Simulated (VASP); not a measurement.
# X-ray absorption at a core edge: CLZ left at its default

Each of these inputs has this fault, where another one for the same material works. The last column compares the two results.

| Material | Functional | What happens |
|---|---|---|
| ZrC, Fm-3m (no. 225) | PBE | shape of the absorption spectrum off by up to 0.57 of the largest value |
| NaI, Fm-3m (no. 225) | PBE | shape of the absorption spectrum off by up to 0.40 of the largest value |
| MoSi₂, I4/mmm (no. 139) | PBE | shape of the absorption spectrum off by up to 0.22 of the largest value |
| P, Cmce (no. 64) | PBE | shape of the absorption spectrum off by up to 0.36 of the largest value |
| ZrB₂, P6/mmm (no. 191) | LDA | shape of the absorption spectrum off by up to 0.59 of the largest value |
| AlN, P6_3mc (no. 186) | PBE | shape of the absorption spectrum off by up to 0.46 of the largest value |
| Be, P6_3/mmc (no. 194) | PBE | shape of the absorption spectrum off by up to 0.32 of the largest value |
| TiAl, P4/mmm (no. 123) | PBE | little changes: shape of the absorption spectrum within 0.12 of the largest value |

The input for ZrC that works:

INCAR:
```
SYSTEM = ZrC
GGA      = PE             ! functional
PREC     = Normal         ! precision mode
ENCUT    = 450            ! plane-wave cutoff, eV
EDIFF    = 1E-5           ! SCF threshold, eV
LREAL    = Auto         
LASPH    = .TRUE.         ! aspherical terms in the spheres
ALGO     = Normal         ! electronic algorithm
NELM     = 120            ! most SCF steps
LWAVE    = .FALSE.        ! write WAVECAR
LCHARG   = .FALSE.        ! write CHGCAR
ISMEAR   = 0              ! smearing method
SIGMA    = 0.1            ! smearing width, eV
ICORELEVEL= 2            
CLNT     = 1            
CLN      = 1            
CLL      = 0            
CLZ      = 1            
CH_LSPEC = .TRUE.       
CH_SIGMA = 0.3          
CH_NEDOS = 2000         
CH_AMPLIFICATION= 540.0        
NBANDS   = 570            ! bands
```

KPOINTS:
```
Automatic mesh
0
Gamma
  2 2 2
  0 0 0
```

POSCAR:
```
ZrC
1.0
    0.0000000000      7.0950000000      7.0950000000
    7.0950000000      0.0000000000      7.0950000000
    7.0950000000      7.0950000000      0.0000000000
C C Zr
1 26 27
Direct
    0.0000000000      0.0000000000      0.0000000000
    0.0000000000      0.0000000000      0.3333333333
    0.0000000000      0.0000000000      0.6666666667
    0.0000000000      0.3333333333      0.0000000000
    0.0000000000      0.3333333333      0.3333333333
    0.0000000000      0.3333333333      0.6666666667
    0.0000000000      0.6666666667      0.0000000000
    0.0000000000      0.6666666667      0.3333333333
    0.0000000000      0.6666666667      0.6666666667
    0.3333333333      0.0000000000      0.0000000000
    0.3333333333      0.0000000000      0.3333333333
    0.3333333333      0.0000000000      0.6666666667
    0.3333333333      0.3333333333      0.0000000000
    0.3333333333      0.3333333333      0.3333333333
    0.3333333333      0.3333333333      0.6666666667
    0.3333333333      0.6666666667      0.0000000000
    0.3333333333      0.6666666667      0.3333333333
    0.3333333333      0.6666666667      0.6666666667
    0.6666666667      0.0000000000      0.0000000000
    0.6666666667      0.0000000000      0.3333333333
    0.6666666667      0.0000000000      0.6666666667
    0.6666666667      0.3333333333      0.0000000000
    0.6666666667      0.3333333333      0.3333333333
    0.6666666667      0.3333333333      0.6666666667
    0.6666666667      0.6666666667      0.0000000000
    0.6666666667      0.6666666667      0.3333333333
    0.6666666667      0.6666666667      0.6666666667
    0.1666666667      0.1666666667      0.1666666667
    0.1666666667      0.1666666667      0.5000000000
    0.1666666667      0.1666666667      0.8333333333
    0.1666666667      0.5000000000      0.1666666667
    0.1666666667      0.5000000000      0.5000000000
    0.1666666667      0.5000000000      0.8333333333
    0.1666666667      0.8333333333      0.1666666667
    0.1666666667      0.8333333333      0.5000000000
    0.1666666667      0.8333333333      0.8333333333
    0.5000000000      0.1666666667      0.1666666667
    0.5000000000      0.1666666667      0.5000000000
    0.5000000000      0.1666666667      0.8333333333
    0.5000000000      0.5000000000      0.1666666667
    0.5000000000      0.5000000000      0.5000000000
    0.5000000000      0.5000000000      0.8333333333
    0.5000000000      0.8333333333      0.1666666667
    0.5000000000      0.8333333333      0.5000000000
    0.5000000000      0.8333333333      0.8333333333
    0.8333333333      0.1666666667      0.1666666667
    0.8333333333      0.1666666667      0.5000000000
    0.8333333333      0.1666666667      0.8333333333
    0.8333333333      0.5000000000      0.1666666667
    0.8333333333      0.5000000000      0.5000000000
    0.8333333333      0.5000000000      0.8333333333
    0.8333333333      0.8333333333      0.1666666667
    0.8333333333      0.8333333333      0.5000000000
    0.8333333333      0.8333333333      0.8333333333
```

Commands:
```
cat potpaw_PBE.64/C_GW/POTCAR potpaw_PBE.64/C_GW/POTCAR potpaw_PBE.64/Zr_sv_GW/POTCAR > POTCAR
mpirun -np 4 vasp_std > vasp.out
```

Changes against the working input:
```
- CLZ = 1
```

The working inputs serve as the yardstick here. Their own meshes and cutoffs needn't be converged.

Time and hardware: 24 timed runs behind this (inputs of 16 to 72 atoms) took 3.5 s to 4.3 h of wall time each (median 7.7 min), on 4 MPI ranks of Intel Xeon 6975P-C (Granite Rapids) or Intel Xeon Platinum 8259CL (Skylake/Cascade Lake). Among them: LDA relaxation (54 atoms), 2.5 h; PBE relaxation (7 runs, 24 to 72 atoms), 23 min to 4.3 h each. The times give a sense of scale, and aren't a controlled comparison. The hosts were shared with other jobs.
